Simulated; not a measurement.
## FeO: the effect of functional

The system is FeO.

```
Fe O
1.0
    -1.62319    1.62319    2.11081
     1.62319   -1.62319    2.11081
     1.62319    1.62319   -2.11081
Fe O
1 1
Direct
  0.00000 0.00000 0.00000
  0.50000 0.50000 0.00000
```

The cell comes from a database or a generator and needn't be the stable form of this composition.

The cell isn't the ideal one: volume scaled by 1.04.

Alike in all runs:

* Program: an electronic-structure code
* Task: single point
* Potentials or basis: all-electron LAPW, scalar-relativistic
* Basis error allowed: 0.001 eV/atom
* k mesh: 12 × 12 × 12
* Occupations: fermi-dirac, width 0.05 eV
* Spin: collinear spin, ferromagnetic start
* Starting moments: [3.0, 0.0] μB

One run gave: pressure -16.3 GPa; moment 4.00 μB. Which functional did it use?
A. r2SCAN
B. LDA
C. PBEsol

A.

```tsv
functional	cutoff	pressure (GPa)	moment (μB)
LDA	365 eV (chosen from the basis error)	-26.6	4.00
PBEsol	365 eV (chosen from the basis error)	-20.6	4.01
r2SCAN	366 eV (chosen from the basis error)	-16.3	4.00
```

Caveats: a cell with one magnetic atom can't hold antiferromagnetic order, which such compounds often take.

Wall-clock times with 2 atoms in the input: LDA single point, 9.9 s; PBEsol single point, 11 s; r2SCAN single point, 1.9 min. They ran on 2 threads of AMD EPYC 9R45 (Zen 5). Each time covers all that its run computed. The hosts were shared, so the times are rough. The program was a development build.
